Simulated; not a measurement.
## CuAu under changes of volume

One of the cells (15.351 Å³/atom); the others are scaled copies at fixed shape and fractional positions:

```
Au Cu
1.0
     1.44306    0.83315    4.25617
    -1.44306    0.83315    4.25617
     0.00000   -1.66630    4.25617
Au Cu
1 1
Direct
  0.00000 0.00000 0.00000
  0.50000 0.50000 0.50000
```

The cell comes from a database or a generator and needn't be the stable form of this composition.

| Property | Result |
| --- | --- |
| Program | unnamed code |
| Functional | r2SCAN |
| Potentials or basis | all-electron LAPW, scalar-relativistic |
| Cutoff | 273 eV (chosen from the basis error) |
| Basis error allowed | 0.001 eV/atom |
| k mesh | 11 × 11 × 11 |
| Occupations | fermi-dirac, width 0.05 eV |
| Spin | no spin polarisation |

| volume (Å³/atom) | energy over the lowest point (meV/atom) | pressure (GPa) |
| --- | --- | --- |
| 14.430 | ? | ? |
| 14.737 | 0.00 | 1.0 |
| 15.044 | 1.03 | -2.0 |
| 15.351 | 7.57 | -4.7 |
| 15.658 | 18.93 | -7.1 |
| 15.965 | 34.52 | -9.1 |
| 16.272 | 53.79 | -10.9 |

Question: What does the run at 14.430 Å³/atom give?

Answer: Energy over the lowest point 5.29 meV/atom; pressure 4.6 GPa.

Worked out: A Birch-Murnaghan fit of order 3 (a polynomial in V^(-2/3)) to the other rows has its minimum at 14.84 Å³/atom with B0 = V·E''(V) = 152 GPa and B' = 5.4 at fixed shape and positions, which overstates the stiffness. It gives 5.26 meV/atom at 14.430 Å³/atom, against the run's 5.29, and -dE/dV = 4.5 GPa, against 4.6.

Energies are extrapolated to zero smearing.

Time and hardware: 7 timed runs behind this (r2SCAN single point; inputs of 2 atoms) took 63 to 85 s of wall time each (median 69 s), on one thread of Intel Xeon at 2.7 GHz. Launch command: `dft run input.yaml --threads 1 --pin off --max-ram 3072MiB --backend cpu --events-out ev --progress --plain --runs-dir out`. The hosts were shared with other jobs. The program was a development build.
